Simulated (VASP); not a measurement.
# CaS (Oldhamite) (Fm-3m) in VASP: further runs, part 2 of 2

VASP 6.6.1. The steps go on from the part before.

## Step 3: Band structure, TB-mBJ

File POSCAR:

```
CaS
1.0
    0.0000000000      2.8430000000      2.8430000000
    2.8430000000      0.0000000000      2.8430000000
    2.8430000000      2.8430000000      0.0000000000
Ca S
1 1
Direct
    0.0000000000      0.0000000000      0.0000000000
    0.5000000000      0.5000000000      0.5000000000
```

File INCAR.step1:

```
SYSTEM = CaS
PREC = Accurate
ENCUT = 520
EDIFF = 1E-5
ISMEAR = 0
SIGMA = 0.02
LREAL = .FALSE.
LASPH = .TRUE.
NELM = 80
ALGO = Normal
ISIF = 2
LWAVE = .TRUE.
LCHARG = .FALSE.
GGA = PE
```

File INCAR.step2:

```
SYSTEM = CaS
PREC = Accurate
ENCUT = 520
EDIFF = 1E-6
ISMEAR = 0
SIGMA = 0.02
LREAL = .FALSE.
LASPH = .TRUE.
NELM = 80
ALGO = Normal
ISIF = 2
LWAVE = .FALSE.
LCHARG = .FALSE.
METAGGA = MBJ
ISTART = 1
```

File KPOINTS:

```
Automatic mesh
0
G
  8 8 8
  0 0 0
```

File KPOINTS_OPT:

```
path GXWKGLUWLK,UX
15
line-mode
reciprocal
 0.0000000000  0.0000000000  0.0000000000  G
 0.5000000000  0.0000000000  0.5000000000  X

 0.5000000000  0.0000000000  0.5000000000  X
 0.5000000000  0.2500000000  0.7500000000  W

 0.5000000000  0.2500000000  0.7500000000  W
 0.3750000000  0.3750000000  0.7500000000  K

 0.3750000000  0.3750000000  0.7500000000  K
 0.0000000000  0.0000000000  0.0000000000  G

 0.0000000000  0.0000000000  0.0000000000  G
 0.5000000000  0.5000000000  0.5000000000  L

 0.5000000000  0.5000000000  0.5000000000  L
 0.6250000000  0.2500000000  0.6250000000  U

 0.6250000000  0.2500000000  0.6250000000  U
 0.5000000000  0.2500000000  0.7500000000  W

 0.5000000000  0.2500000000  0.7500000000  W
 0.5000000000  0.5000000000  0.5000000000  L

 0.5000000000  0.5000000000  0.5000000000  L
 0.3750000000  0.3750000000  0.7500000000  K

 0.6250000000  0.2500000000  0.6250000000  U
 0.5000000000  0.0000000000  0.5000000000  X
```

Potentials or basis: VASP PAW PBE potentials, release 64 (Ca_sv, S).

Command:

```
$ cat potpaw_PBE.64/Ca_sv/POTCAR potpaw_PBE.64/S/POTCAR > POTCAR
$ cp INCAR.step1 INCAR
$ mpirun -np 1 vasp_std > vasp.out
$ cp INCAR.step2 INCAR
$ mpirun -np 1 vasp_std > vasp.out
```

OUTCAR:

```text
SYSTEM = CaS
   PREC = Accurate
   ENCUT = 520
   EDIFF = 1E-6
   ISMEAR = 0
   LREAL = .FALSE.
   LASPH = .TRUE.
   NELM = 80
   ISIF = 2
   METAGGA = MBJ
   ISTART = 1

 ion  position               nearest neighbor table
   1  0.000  0.000  0.000-   2 2.84   2 2.84   2 2.84   2 2.84   2 2.84   2 2.84
   2  0.500  0.500  0.500-   1 2.84   1 2.84   1 2.84   1 2.84   1 2.84   1 2.84

  LATTYP: Found a face centered cubic cell.
 ALAT       =     5.6860000000

  Lattice vectors:

 A1 = (   0.0000000000,   2.8430000000,   2.8430000000)
 A2 = (   2.8430000000,   0.0000000000,   2.8430000000)
 A3 = (   2.8430000000,   2.8430000000,   0.0000000000)

Analysis of symmetry for initial positions (statically):
=====================================================================
 Subroutine PRICEL returns:
 Original cell was already a primitive cell.

 Routine SETGRP: Setting up the symmetry group for a
 face centered cubic supercell.

 Subroutine GETGRP returns: Found 48 space group operations
 (whereof 48 operations were pure point group operations)
 out of a pool of 48 trial point group operations.

The static configuration has the point symmetry O_h .

Analysis of symmetry for dynamics (positions and initial velocities):
=====================================================================
 Subroutine PRICEL returns:
 Original cell was already a primitive cell.

 Routine SETGRP: Setting up the symmetry group for a
 face centered cubic supercell.

 Subroutine GETGRP returns: Found 48 space group operations
 (whereof 48 operations were pure point group operations)
 out of a pool of 48 trial point group operations.

The dynamic configuration has the point symmetry O_h .

 Subroutine INISYM returns: Found 48 space group operations
 (whereof 48 operations are pure point group operations),
 and found     1 'primitive' translations

----------------------------------------------------------------------------------------

                                     Primitive cell

  volume of cell :      45.9579

  direct lattice vectors                    reciprocal lattice vectors
     0.000000000  2.843000000  2.843000000    -0.175870559  0.175870559  0.175870559
     2.843000000  0.000000000  2.843000000     0.175870559 -0.175870559  0.175870559
     2.843000000  2.843000000  0.000000000     0.175870559  0.175870559 -0.175870559

  length of vectors
     4.020609158  4.020609158  4.020609158     0.304616744  0.304616744  0.304616744

  position of ions in fractional coordinates (direct lattice)
     0.000000000  0.000000000  0.000000000
     0.500000000  0.500000000  0.500000000

  ion indices of the primitive-cell ions
   primitive index   ion index
                 1           1
                 2           2

----------------------------------------------------------------------------------------

 KPOINTS: Automatic mesh

Automatic generation of k-mesh.
 Grid dimensions read from file:
 generate k-points for:    8    8    8

 Generating k-lattice:

  Cartesian coordinates                     Fractional coordinates (reciprocal lattice)
    -0.021983820  0.021983820  0.021983820     0.125000000  0.000000000  0.000000000
     0.021983820 -0.021983820  0.021983820     0.000000000  0.125000000  0.000000000
     0.021983820  0.021983820 -0.021983820     0.000000000  0.000000000  0.125000000

  Length of vectors
     0.038077093  0.038077093  0.038077093

  Shift w.r.t. Gamma in fractional coordinates (k-lattice)
     0.000000000  0.000000000  0.000000000

 Subroutine IBZKPT returns following result:
 ===========================================

 Found     29 irreducible k-points:

 Following reciprocal coordinates:
            Coordinates               Weight
  0.000000  0.000000  0.000000      1.000000
  0.125000  0.000000  0.000000      8.000000
  0.250000  0.000000  0.000000      8.000000
  0.375000  0.000000  0.000000      8.000000
  0.500000  0.000000  0.000000      4.000000
  0.125000  0.125000  0.000000      6.000000
[... 16 lines left out ...]
  0.500000  0.250000  0.125000     48.000000
 -0.375000  0.250000  0.125000     24.000000
 [... further k-points ...]
   k-points           NKPTS =     29   k-points in BZ     NKDIM =     29   number of bands    NBANDS=     12
   number of dos      NEDOS =    301   number of ions     NIONS =      2
   total plane-waves  NPLWV =  27000
   dimension x,y,z NGX =    30 NGY =   30 NGZ =   30
   dimension x,y,z NGXF=    60 NGYF=   60 NGZF=   60
   ions per type =               1   1
   NGX,Y,Z   is equivalent  to a cutoff of  12.40, 12.40, 12.40 a.u.
   NGXF,Y,Z  is equivalent  to a cutoff of  24.81, 24.81, 24.81 a.u.
 SYSTEM =  CaS
   PREC   = accura    normal or accurate (medium, high low for compatibility)
   ISTART =      1    job   : 0-new  1-cont  2-samecut
   ICHARG =      0    charge: 1-file 2-atom 10-const
   ISPIN  =      1    spin polarized calculation?
   LNONCOLLINEAR =      F non collinear calculations
   LSORBIT =      F    spin-orbit coupling
   LASPH  =      T    aspherical Exc in radial PAW
   ENCUT  =  520.0 eV  38.22 Ry    6.18 a.u.   7.48  7.48  7.48*2*pi/ulx,y,z
   NELM   =     80;   NELMIN=  2; NELMDL=  0     # of ELM steps
   EDIFF  = 0.1E-05   stopping-criterion for ELM
   LREAL  =      F    real-space projection
   EDIFFG = 0.1E-04   stopping-criterion for IOM
   NSW    =      0    number of steps for IOM
   IBRION =     -1    ionic relax: 0-MD 1-quasi-New 2-CG
   NFREE  =      0    steps in history (QN), initial steepest desc. (CG)
   ISIF   =      2    stress and relaxation
   ISYM   =      2    0-nonsym 1-usesym 2-fastsym
   POTIM  = 0.5000    time-step for ionic-motion
   TEBEG  =    0.0;   TEEND  =   0.0 temperature during run
   PSTRESS=    0.0 pullay stress
   NELECT =      16.0000    total number of electrons
   NUPDOWN=      -1.0000    fix difference up-down
   EMIN   =  10.00;   EMAX   =-10.00  energy-range for DOS
   EFERMI =   0.00;   METHOD = LEGACY
   ISMEAR =     0;   SIGMA  =   0.02  broadening in eV -4-tet -1-fermi 0-gaus
   EFERMI_NEDOS =   21; number of points for ismear=-14 and -15
   IALGO  =     38    algorithm
   IMIX   =      4    mixing-type and parameters
     AMIX     =   0.40;   BMIX     =  1.00
     AMIX_MAG =   1.60;   BMIX_MAG =  1.00
  volume/ion in A,a.u.               =      22.98       155.07
  Fermi-wavevector in a.u.,A,eV,Ry     =   1.151670  2.176340 18.045996  1.326343
  Thomas-Fermi vector in A             =   2.288326
   LORBIT       =      0    0 simple, 1 ext, 2 COOP (PROOUT), +10 PAW based schemes
   METAGGA = MBJ    functional components
   LHFCALC =     F    Hartree Fock is set to
   AEXX    =    0.0000 exact exchange contribution
   IVDW    =     0    specifies the selected vdW correction
   LEPSILON=     F    determine dielectric tensor
   LRPA    =     F    only Hartree local field effects (RPA)
 non-spin polarized calculation
 Gauss-broadening in eV      SIGMA  =   0.02
  energy-cutoff  :      520.00
  volume of cell :       45.96
 maximum number of plane-waves:      1254
 NGX is ok and might be reduce to    30
   NGX = 15   NGY = 15   NGZ = 15

 number of electron      16.0000004 magnetization

 Free energy of the ion-electron system (eV)
  ---------------------------------------------------
  ext. energy  EPLUGINS =         0.00000000
  ---------------------------------------------------
  free energy    TOTEN  =        78.17563932 eV

  energy without entropy =       78.17563932  energy(sigma->0) =       78.17563932

 E-fermi :   2.6625     XC(G=0):  -8.7179

 val. band max:        2.5620336371   @ k =   0.0000   0.0000   0.0000
 cond. band min:       5.9849223658   @ k =   0.5000   0.5000   0.0000
 fundamental gap:      3.4228887287
 Fermi energy:         2.6624793434

 k-point     1 :       0.0000    0.0000    0.0000
  band No.  band energies     occupation
      1     -37.2712      2.00000
      2     -17.8028      2.00000
      3     -17.8027      2.00000
      4     -17.8027      2.00000
      5      -8.6763      2.00000
      6       2.5620      2.00000
      7       2.5620      2.00000
      8       2.5620      2.00000
      9       7.5544      0.00000
     10       7.5544      0.00000
     11       7.5545      0.00000
     12       7.7359      0.00000
[... 331 lines left out ...]
 k-point    24 :      -0.3750    0.2500    0.1250
  band No.  band energies     occupation
      1     -37.2600      2.00000
      2     -17.9215      2.00000
      3     -17.8445      2.00000
      4     -17.8245      2.00000
      5      -7.9899      2.00000
      6       0.3114      2.00000
      7       1.2634      2.00000
      8       1.5021      2.00000
      9       8.4253      0.00000
     10       8.6719      0.00000
     11       9.5921      0.00000
     12       9.7979      0.00000

 [... further k-points ...]
[... 5 lines left out ...]
  --------------------------------------------------------------------------------------
  -------------------------------------------------------------------------------------
  Total      -37.5099790    -37.5099790    -37.5099790      0.0000000      0.0000000      0.0000000
  in kB    -1307.6659902  -1307.6659902  -1307.6659902      0.0000000      0.0000000      0.0000000
  external PRESSURE =   -1307.6659902 kB  Pullay stress =       0.0000000 kB

 VOLUME and BASIS-vectors are now :
 -----------------------------------------------------------------------------
  energy-cutoff  :      520.00
  volume of cell :       45.96
      direct lattice vectors                 reciprocal lattice vectors
     0.000000000  2.843000000  2.843000000    -0.175870559  0.175870559  0.175870559
     2.843000000  0.000000000  2.843000000     0.175870559 -0.175870559  0.175870559
     2.843000000  2.843000000  0.000000000     0.175870559  0.175870559 -0.175870559

 POSITION                                       TOTAL-FORCE (eV/Angst)
 -----------------------------------------------------------------------------------
      0.00000      0.00000      0.00000         0.000000     -0.000000     -0.000000
      2.84300      2.84300      2.84300        -0.000000      0.000000      0.000000
 -----------------------------------------------------------------------------------
    total drift:                               -0.000000      0.000000      0.000000

  FREE ENERGIE OF THE ION-ELECTRON SYSTEM (eV)
  ---------------------------------------------------
  free  energy   TOTEN  =        78.1756393178 eV

  energy  without entropy=       78.1756393178  energy(sigma->0) =       78.17563932
```

Run time: 58 s. Hardware: 1 thread of Intel Xeon 6975P-C (Granite Rapids), shared host; peak memory 0.19 GiB.

What came out:

```yaml
Band_gap_on_the_k_mesh: 3.42 eV, indirect (least direct gap 4.13 eV)
Band_gap_along_the_path: 3.42 eV, indirect (least direct gap 4.13 eV)
```

Levels at the corners of the path, in eV from the valence-band top:
| point | band 6 | band 7 | band 8 | band 9 | band 10 | band 11 |
| --- | --- | --- | --- | --- | --- | --- |
| Γ | 0.00 | 0.00 | 0.00 | 4.99 | 4.99 | 4.99 |
| X | -1.97 | -0.71 | -0.71 | 3.42 | 5.91 | 7.07 |
| X | -1.97 | -0.71 | -0.71 | 3.42 | 5.91 | 7.07 |
| W | -1.51 | -1.51 | -1.37 | 5.65 | 5.65 | 6.60 |
| W | -1.51 | -1.51 | -1.37 | 5.65 | 5.65 | 6.60 |
| K | -1.74 | -1.59 | -0.93 | 4.63 | 6.87 | 6.88 |
| K | -1.74 | -1.59 | -0.93 | 4.63 | 6.87 | 6.88 |
| Γ | 0.00 | 0.00 | 0.00 | 4.99 | 4.99 | 4.99 |
| Γ | 0.00 | 0.00 | 0.00 | 4.99 | 4.99 | 4.99 |
| L | -2.66 | -1.06 | -1.06 | 6.57 | 6.76 | 6.81 |
| L | -2.66 | -1.06 | -1.06 | 6.57 | 6.76 | 6.81 |
| U | -1.74 | -1.59 | -0.93 | 4.63 | 6.88 | 6.90 |
| U | -1.74 | -1.59 | -0.93 | 4.63 | 6.87 | 6.88 |
| W | -1.51 | -1.51 | -1.37 | 5.65 | 5.65 | 6.60 |
| W | -1.51 | -1.51 | -1.37 | 5.65 | 5.65 | 6.60 |
| L | -2.66 | -1.06 | -1.06 | 6.57 | 6.76 | 6.81 |
| L | -2.66 | -1.06 | -1.06 | 6.57 | 6.76 | 6.81 |
| K | -1.74 | -1.59 | -0.93 | 4.63 | 6.87 | 6.88 |
| U | -1.74 | -1.59 | -0.93 | 4.63 | 6.87 | 6.90 |
| X | -1.97 | -0.71 | -0.71 | 3.42 | 5.91 | 7.07 |

Caveat: the PAW data sets were made with another functional, which shifts forces and pressure a little.

## Step 4: Band structure, LDA

File INCAR:

```
PREC = Accurate ; ENCUT = 520
EDIFF = 1E-6 ; ISMEAR = 0
SIGMA = 0.02 ; LREAL = False
LASPH = True ; NELM = 80
ALGO = Fast ; ISIF = 2
LWAVE = False ; LCHARG = False
GGA = CA
```

File KPOINTS:

```
regular mesh
0
Gamma
  8 8 8
```

POSCAR is that of step 3.

KPOINTS_OPT: that of step 3 with these lines changed.

```diff
@@ -1,3 +1,3 @@
 path GXWKGLUWLK,UX
-15
+10
 line-mode
```

Potentials or basis: VASP PAW LDA potentials, release 64 (Ca_sv, S).

Command:

```
$ cat potpaw_LDA.64/Ca_sv/POTCAR potpaw_LDA.64/S/POTCAR > POTCAR
$ mpirun -np 1 vasp_std > vasp.out
```

It took 53 s on 1 thread of Intel Xeon Platinum 8259CL at 2.50GHz (Skylake/Cascade Lake), shared host; peak memory 0.16 GiB.

Results (log left out):

```
Free energy             : -11.4020 eV
Pressure                : -3.6 GPa
Band gap on the k mesh  : 2.13 eV, indirect (least direct gap 2.95 eV)
Band gap along the path : 2.13 eV, indirect (least direct gap 2.95 eV)
```

Levels at the corners of the path, in eV from the valence-band top:
```
point  band 6  band 7  band 8  band 9  band 10  band 11
    Γ    0.00    0.00    0.00    3.91     3.96     3.96
    X   -2.33   -0.82   -0.82    2.13     5.47     5.79
    X   -2.33   -0.82   -0.82    2.13     5.47     5.79
    W   -1.83   -1.83   -1.61    4.65     4.65     5.83
    W   -1.83   -1.83   -1.61    4.65     4.65     5.83
    K   -2.09   -1.94   -1.05    3.48     6.15     6.27
    K   -2.09   -1.94   -1.05    3.48     6.16     6.28
    Γ    0.00    0.00    0.00    3.91     3.96     3.96
    Γ    0.00    0.00    0.00    3.91     3.96     3.96
    L   -3.20   -1.21   -1.21    5.03     5.90     6.03
    L   -3.20   -1.21   -1.21    5.03     5.90     6.03
    U   -2.09   -1.94   -1.05    3.48     6.15     6.27
    U   -2.09   -1.94   -1.05    3.48     6.16     6.27
    W   -1.83   -1.83   -1.61    4.65     4.65     5.83
    W   -1.83   -1.83   -1.61    4.65     4.65     5.83
    L   -3.20   -1.21   -1.21    5.03     5.90     6.03
    L   -3.20   -1.21   -1.21    5.03     5.90     6.03
    K   -2.09   -1.94   -1.05    3.48     6.15     6.27
    U   -2.09   -1.94   -1.05    3.48     6.15     6.27
    X   -2.33   -0.82   -0.82    2.13     5.47     5.79
```

## Step 5: Band structure, PBEsol

INCAR: that of step 4 with these lines changed.

```diff
@@ -6,2 +6,2 @@
 LWAVE = False ; LCHARG = False
-GGA = CA
+GGA = PS
```

KPOINTS is that of step 4.

POSCAR is that of step 4.

KPOINTS_OPT is that of step 4.

Potentials or basis: VASP PAW PBE potentials, release 64 (Ca_sv, S).

Command:

```
$ cat potpaw_PBE.64/Ca_sv/POTCAR potpaw_PBE.64/S/POTCAR > POTCAR
$ mpirun -np 1 vasp_std > vasp.out
```

It took 58 s on 1 thread of Intel Xeon Platinum 8259CL at 2.50GHz (Skylake/Cascade Lake), shared host; peak memory 0.18 GiB.

The run converged. Its results:

```yaml
Free_energy: -10.9117 eV
Pressure: -1.5 GPa
Band_gap_on_the_k_mesh: 2.22 eV, indirect (least direct gap 3.05 eV)
Band_gap_along_the_path: 2.22 eV, indirect (least direct gap 3.05 eV)
```

Levels at the corners of the path, in eV from the valence-band top:
```
point  band 6  band 7  band 8  band 9  band 10  band 11
    Γ    0.00    0.00    0.00    4.00     4.09     4.09
    X   -2.33   -0.82   -0.82    2.22     5.59     5.91
    X   -2.33   -0.82   -0.82    2.22     5.59     5.91
    W   -1.83   -1.83   -1.59    4.76     4.76     5.95
    W   -1.83   -1.83   -1.59    4.76     4.76     5.95
    K   -2.09   -1.92   -1.05    3.58     6.28     6.40
    K   -2.09   -1.92   -1.05    3.58     6.29     6.40
    Γ    0.00    0.00    0.00    4.00     4.09     4.09
    Γ    0.00    0.00    0.00    4.00     4.09     4.09
    L   -3.18   -1.19   -1.19    5.06     6.03     6.18
    L   -3.18   -1.19   -1.19    5.06     6.03     6.18
    U   -2.09   -1.92   -1.05    3.58     6.28     6.40
    U   -2.09   -1.92   -1.05    3.58     6.29     6.40
    W   -1.83   -1.83   -1.59    4.76     4.76     5.95
    W   -1.83   -1.83   -1.59    4.76     4.76     5.95
    L   -3.18   -1.19   -1.19    5.06     6.03     6.18
    L   -3.18   -1.19   -1.19    5.06     6.03     6.18
    K   -2.09   -1.92   -1.05    3.58     6.28     6.41
    U   -2.09   -1.92   -1.05    3.58     6.28     6.40
    X   -2.33   -0.82   -0.82    2.22     5.59     5.91
```

Caveat: the PAW data sets were made with another functional, which shifts forces and pressure a little.

## Step 6: The reference run

An earlier run on the cell as given: functional PBEsol; potentials or basis VASP PAW PBE potentials, release 64 (Ca_sv, S); cutoff 520 eV; k mesh 8 × 8 × 8; occupations fermi-dirac, width 0.05 eV; no spin polarisation.

* Pressure: -1.5 GPa
* Band gap on the k mesh: 2.22 eV, indirect (least direct gap 3.05 eV)

## Step 7: Overview

```tsv
task	level	potentials or basis	smearing	ladder	gap on the mesh (eV)	pressure (GPa)
band structure	r2SCAN	VASP PAW PBE potentials, release 64 (Ca_sv, S)	gaussian 0.02 eV	gaps	2.79	0.6
band structure	TB-mBJ	VASP PAW PBE potentials, release 64 (Ca_sv, S)	gaussian 0.02 eV	gaps	3.42	-
band structure	LDA	VASP PAW LDA potentials, release 64 (Ca_sv, S)	gaussian 0.02 eV	free	2.13	-3.6
band structure	PBEsol	VASP PAW PBE potentials, release 64 (Ca_sv, S)	gaussian 0.02 eV	free	2.22	-1.5
single point	PBEsol	VASP PAW PBE potentials, release 64 (Ca_sv, S)	fermi-dirac 0.05 eV	free	2.22	-1.5
```

Alike in all rows: no spin polarisation; cell as given; k mesh 8 × 8 × 8; cutoff (eV) 520.

Caveats: the PAW data sets were made with another functional, which shifts forces and pressure a little (some runs).

Total energies depend on the potentials used, so only differences within one code and one set of settings carry meaning.
